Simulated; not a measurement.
# SnPt (P6_3/mmc): phonons with LDA

Aim: the phonons of SnPt with LDA.

All numbers are computed with an electronic-structure code; they aren't measurements. Logs are shortened: lines on timing, memory, paths and dates and some standing lists are left out, and cuts for length are marked.

### Step 1. The crystal as given

The structure is hexagonal, space group P6_3/mmc (No. 194). Conventional cell: a = 4.101 Å, b = 4.101 Å, c = 5.441 Å, α = 90.00°, β = 90.00°, γ = 120.00°. Around Pt (site symmetry -3m) lie 2 Pt at 2.72 Å and 6 Sn at 2.73 Å. Around Sn (site symmetry -6m2) lie 6 Pt at 2.73 Å.

### Step 2. Phonons, LDA

File input.yaml:

```yaml
crystal:
  lattice:
    - [4.1014, 0.0, 0.0]
    - [-2.0507, 3.5519165911, 0.0]
    - [0.0, 0.0, 5.4405]
  atoms:
    - { symbol: Pt, position: [0.0, 0.0, 0.5] }
    - { symbol: Pt, position: [0.0, 0.0, 0.0] }
    - { symbol: Sn, position: [0.6666666667, 0.3333333333, 0.75] }
    - { symbol: Sn, position: [0.3333333333, 0.6666666667, 0.25] }
hamiltonian:
  xc: lda
  pseudopotentials: { kind: paw }
kpoints:
  mp_grid: { grid: [6, 6, 4] }
scf:
  occupations: { method: fermi_dirac, width: 0.05 }
phonons:
  method: dfpt
```

Potentials or basis: built-in PAW.

On the command line:

```console
$ dft run input.yaml --threads 2 --pin off --max-ram 5632MiB --backend cpu --events-out ev --progress --plain --runs-dir out
```

Log:

```text
Warning: RAYON_NUM_THREADS=2 ignored (pool sized by the plan → 2); use --threads N
Engine: dft, x86_64-unknown-linux-gnu
Pseudopotentials: kind: paw
Pseudopotential: Pt, paw, valence charge 18, recommended cutoff 420 eV (normal), Pt.paw
Pseudopotential: Sn, paw, valence charge 14, recommended cutoff 420 eV (normal), Sn.paw
Functional definition: SPW92
  exchange = slater_x
  correlation = pw_c
Crystal: 4 atoms, lattice volume = 79.256 Å³
Basis set: ecut = 420 eV, 1555 PW (Γ), exchange–correlation on 60×60×80 points (8 copies of the dense FFT grid, shifted against one another)
Bands: 39, of which v1, the nominal top of the filled ones, is band 32 counted from 1 (31 counted from 0)
Symmetry: 24 space group operations
k-points: 47 of 144 (irreducible under 2 space group operations, time reversal used)
Non-local potential: Pt, projectors of the file, l = 0: 3, l = 1: 2, l = 2: 2, l = 3: 1
Non-local potential: Sn, projectors of the file, l = 0: 2, l = 1: 2, l = 2: 2, l = 3: 2
PAW form: soft (Blöchl's): semilocal exchange-correlation on the pseudo side does not see the compensation charge
PAW frozen core: Pt, regenerated for the run's functional, and the local potential with it (the file was generated under x = pbe(κ = 0.804, μ = 0.2195149727645171), c = pbe(β = 0.06672455060314922))
PAW frozen core: Sn, regenerated for the run's functional, and the local potential with it (the file was generated under x = pbe(κ = 0.804, μ = 0.2195149727645171), c = pbe(β = 0.06672455060314922))
PAW one-centre angular grid: Pt, 590 points (default); XC on 64 Gauss nodes
PAW one-centre angular grid: Sn, 590 points (default); XC on 64 Gauss nodes
Initial density: superposition of atomic densities (neutral atoms: chi_scale 0, normalization atom), corrected by the library's trained network
Initial wavefunctions: pseudopotential atomic-orbital guess
Functional: x = slater, c = lda
SCF iter   1: F=—  HF=-36251.407923 eV  |F-HF|=—  |Δ(HF+E_count)|=         —  Δρ=7.58e-3  dr2=2.91e-2  ethr=1.77e-3  ⟨swp⟩=6.6  Hψ=7384  notcnv=0  defer=4
preconditioner: auto → LDOS  [metal: Δε(μ)=0.083 eV  Ē_g=15.757 eV  σ=0.050 eV  W_gap=0.39  n_scr=22 (ndim 8)  ℏωp=28.9 eV  f_vac=0.011  D(μ)=2.10/eV (n_scr^D=20)  β→1.0]
SCF iter   2: F=—  HF=-36251.402233 eV  |F-HF|=—  |Δ(HF+E_count)|=   5.69e-3  Δρ=3.38e-3  dr2=7.27e-3  ethr=4.55e-5  ⟨swp⟩=2.0  Hψ=3606  notcnv=0  defer=60
SCF iter   3: F=—  HF=-36251.397628 eV  |F-HF|=—  |Δ(HF+E_count)|=   4.60e-3  Δρ=7.44e-4  dr2=2.54e-4  ethr=1.14e-5  ⟨swp⟩=2.0  Hψ=3170  notcnv=0  defer=60
SCF iter   4: F=—  HF=-36251.397522 eV  |F-HF|=—  |Δ(HF+E_count)|=   1.07e-4  Δρ=9.32e-5  dr2=5.03e-6  ethr=3.97e-7  ⟨swp⟩=2.6  Hψ=3316  notcnv=0  defer=60
SCF iter   5: F=—  HF=-36251.397527 eV  |F-HF|=—  |Δ(HF+E_count)|=   4.91e-6  Δρ=1.82e-5  dr2=2.34e-7  ethr=7.86e-9  ⟨swp⟩=2.4  Hψ=3152  notcnv=0  defer=60
SCF iter   6: F=—  HF=-36251.397526 eV  |F-HF|=—  |Δ(HF+E_count)|=   5.06e-8  Δρ=3.52e-6  dr2=6.63e-9  ethr=3.65e-10  ⟨swp⟩=2.1  Hψ=3131  notcnv=0  defer=60
SCF iter   7: F=—  HF=-36251.397526 eV  |F-HF|=—  |Δ(HF+E_count)|=  2.91e-10  Δρ=6.01e-7  dr2=1.51e-10  ethr=1.04e-11  ⟨swp⟩=2.3  Hψ=3155  notcnv=0  defer=60
SCF iter   8: F=-36251.397526 eV  HF=-36251.397526 eV  |F-HF|=7.28e-12  |Δ(HF+E_count)|=  5.82e-11  Δρ=1.20e-7  dr2=9.25e-12  ethr=1.00e-12  ⟨swp⟩=10.4  Hψ=9494  notcnv=0
SCF 1 converged in 8 iterations: F = -36251.397526 eV  dr2 = 9.25e-12
DFPT response loops at Γ: preconditioner auto → Kerker (q_TF=auto, 2.633 Å⁻¹) (partly filled bands, converged f_vac=0.011); β = 1.00, the filter's whole step (`scf.mixing.beta` (0.50) is not read by the response loops under this deck's `scf.mixing.preconditioner`; to damp them name `kerker` or `kerker_dos`, under which they read `scf.mixing.beta`, and type it under 1.00, their step now; both keys bind the ground state too); Broyden in place of MSR1
SCF converged after 8 iterations
Free energy (F): -36251.397526 eV
Harris-Foulkes:  -36251.397526 eV  (|F-HF|=7.28e-12)
Internal energy: -36251.380555 eV  (E = F + TS)
E sigma→0 (E₀):  -36251.389041 eV
Entropy (-TS):   -0.016971 eV (-4.243 meV/atom)
Fermi energy:    16.084893 eV
--- Per-component energies (eV) ---
  E_band       = -548.526782
  E_kinetic    = 1660.615043
  E_local      = -5464.842366  (includes V_loc(G=0)·N_el)
  E_nonlocal   = 358.988547
  E_hartree    = 2507.107982
  E_xc         = -1280.489036
  E_vxc        = -805.465586  (∫ρ·V_xc dr)
  E_paw        = -26352.349774  (= ΣΔE_a)
  E_vpaw       = -1312.038567  (= ΣTr[D̂ρ^β])
  E_aug_tail   = 0.000377  (compensation charges beyond the density's cutoff)
  E_ewald      = -7682.188864
  E_core_change = 1.777535  (= ΣΔE_core)
  E_smearing   = -0.016971  (= −TS)
  E_closure    = -0.000000  (closes the sum)
  Σ components = -36251.397526   (vs F -36251.397526, Δ=0.00e0)
--- Band table (eV; the first three rows and the last of 47) ---
  k-point 0: bands = ["-82.6953", "-82.6803", "-37.0770", "-36.8104", "-36.8104", "-36.7802", "-36.7802", "-36.7639", "-5.3451", "-5.3451", "-5.2927", "-5.2927", "-5.2822", "-5.2731", "-5.2731", "-5.2642", "-5.2448", "-5.2448", "4.6301", "9.5745", "9.8991", "10.3590", "10.7126", "10.7126", "11.9282", "11.9282", "12.8633", "12.8633", "14.1667", "14.1667", "17.3479", "17.8917", "17.8917", "19.9361", "20.8725", "21.4455", "21.4455", "21.9113", "22.8389"]
  k-point 1: bands = ["-82.6931", "-82.6825", "-37.0318", "-36.8105", "-36.8060", "-36.8060", "-36.7846", "-36.7846", "-5.3341", "-5.3341", "-5.2953", "-5.2953", "-5.2790", "-5.2725", "-5.2725", "-5.2663", "-5.2542", "-5.2542", "4.9969", "7.6814", "10.8114", "10.9823", "10.9823", "11.6997", "12.1367", "12.1367", "12.5149", "12.5149", "13.5768", "13.5768", "16.5263", "18.7386", "18.7386", "19.2368", "20.7855", "21.1811", "21.1811", "22.6241", "22.9962"]
  k-point 2: bands = ["-82.6878", "-82.6878", "-36.9219", "-36.9219", "-36.7953", "-36.7953", "-36.7953", "-36.7953", "-5.3101", "-5.3101", "-5.3101", "-5.3101", "-5.2721", "-5.2721", "-5.2682", "-5.2682", "-5.2682", "-5.2682", "6.0505", "6.0505", "11.7017", "11.7017", "11.7017", "11.7017", "11.8490", "11.8490", "12.7208", "12.7208", "12.7208", "12.7208", "17.0510", "17.0510", "20.2048", "20.2048", "20.2048", "20.2048", "22.4523", "22.4523", "23.2869"]
  k-point 46: bands = ["-82.6931", "-82.6825", "-37.0313", "-36.8104", "-36.8083", "-36.8069", "-36.7865", "-36.7856", "-5.3421", "-5.3165", "-5.3063", "-5.2960", "-5.2726", "-5.2678", "-5.2564", "-5.2520", "-5.2439", "-5.2387", "7.2073", "7.9271", "9.7393", "10.8002", "10.9918", "11.4657", "12.1105", "12.6117", "12.8847", "13.1069", "13.3986", "13.5906", "14.0156", "15.0385", "15.2368", "17.7152", "18.8473", "20.4062", "22.3667", "22.8518", "23.6355"]
--- Phonons (Γ-DFPT): 4 representative perturbations + reference, on 47 of 144 k-points (Σ response iterations 12) ---
  k mesh reduced under 2 symmetry operations, with k and −k counted as one. Each operation leaves every solved perturbation unchanged. A smaller set is not used because it would not reduce the number of displacements times k-points to solve
  ASR residual: 4.242e-4 → 0.000e0 eV/Å²; symmetrization residual: 4.993e-5 eV/Å²
  ASR residual per site (eV/Å²): 4.24e-4 4.24e-4 1.57e-5 1.57e-5
  Γ frequencies (cm⁻¹): 0.00 0.00 0.00 75.75 75.75 121.11 139.37 139.64 139.64 164.64 164.64 188.12
  non-analytic LO–TO correction: not included (Born effective charges unavailable; polar crystals: no LO–TO splitting at Γ)
```

Wall time 35 s (2 threads of AMD EPYC 7R43 (Zen 3), shared host); peak memory 0.8 GiB.

What came out:

```
Free energy                   : -36251.3975 eV
Band gap on the k mesh        : none (metal or under the smearing width)
Highest phonon frequency at Γ : 188 cm⁻¹
```

Phonon frequencies in cm⁻¹ (negative: imaginary):
```tsv
q point	frequencies
(0.000, 0.000, 0.000)	0 0 0 76 76 121 139 140 140 165 165 188
```

Caveat: the PAW data sets come from PBE, with cores solved anew for the run's functional, which leaves a small shift of forces and pressure. Spin-orbit coupling is left out, which matters for the levels of Pt.
